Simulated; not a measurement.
Crystal: YS.

```
CELL_PARAMETERS angstrom
0.00000 2.74365 2.74365
2.74365 0.00000 2.74365
2.74365 2.74365 0.00000
ATOMIC_POSITIONS crystal
Y 0.50000 0.50000 0.50000
S 0.00000 0.00000 0.00000
```

Base run:

```yaml
Program: an electronic-structure code
Functional: RPBE
Potentials_or_basis: all-electron LAPW, scalar-relativistic
Cutoff: 192 eV (chosen from the basis error)
Basis_error_allowed: 0.001 eV/atom
k_mesh: 8 × 8 × 8
Occupations: gaussian, width 0.05 eV
Spin: no spin polarisation
```

Its results: band gap on the k mesh none (metal or under the smearing width); pressure 4.7 GPa.

The run is repeated on the same cell with these changes: functional from RPBE to PBE; occupations from gaussian, width 0.05 eV to gaussian, width 0.1 eV. What comes out?

Band gap on the k mesh none (metal or under the smearing width); pressure 2.4 GPa.

Wall time of the runs with 2 atoms in the input: RPBE single point, 6.7 s; PBE single point, 7.2 s. They ran on one thread of Arm Neoverse V1. This isn't a like-for-like benchmark. The hosts were shared with other jobs. The program was a development build.
